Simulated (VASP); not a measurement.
HgS:

```xyz
2
Lattice="0.0000 2.9259 2.9259 2.9259 0.0000 2.9259 2.9259 2.9259 0.0000" Properties=species:S:1:pos:R:3 pbc="T T T"
Hg    0.0000    0.0000    0.0000
S     4.3888    4.3888    4.3888
```

Measurements of this composition are mostly on another form, of space group No. 152.

| Property | Result |
| --- | --- |
| Program | VASP 6.6.1 |
| Task | relaxation of cell and atoms |
| Functional | PBE |
| Dispersion | D3(BJ) |
| Potentials or basis | VASP PAW PBE potentials, release 64 (Hg, S) |
| Cutoff | 600 eV |
| k mesh | 8 × 8 × 8 |
| Occupations | fermi-dirac, width 0.05 eV |
| Spin | no spin polarisation |

At the start: pressure 2.4 GPa; volume 25.05 Å³/atom.

**Question.** How do energy, volume and symmetry change on relaxing?

**Answer.** Over 5 steps the energy falls by 6.7 meV/atom and the volume is 26.00 Å³/atom (+3.8 %); space group F-43m (No. 216, to 0.05 Å).

Step by step:
```tsv
step	energy change (eV)	largest force (eV/Å)	pressure (GPa)	volume (Å³)
1	0.0000	0.0000	2.45	50.09
2	-0.0107	0.0000	-0.94	52.92
3	-0.0134	0.0000	0.08	51.97
4	-0.0134	0.0000	-0.04	52.04
5	-0.0134	0.0000	-0.02	52.00
```

Final structure:
```
Hg S
1.0
     0.00000    2.96247    2.96247
     2.96247    0.00000    2.96247
     2.96247    2.96247    0.00000
Hg S
1 1
Direct
  0.00000 0.00000 0.00000
  0.75000 0.75000 0.75000
```

Caveat: pairwise dispersion overbinds metals, which lowers pressure and volume.

The PBE+D3(BJ) cell relaxation behind this (2 atoms in its input) took 46 s of wall time on one MPI rank of Intel Xeon Platinum 8488C (Sapphire Rapids). Command: `mpirun -np 1 vasp_std > vasp.out`. The host was shared with other jobs, which can slow a run.
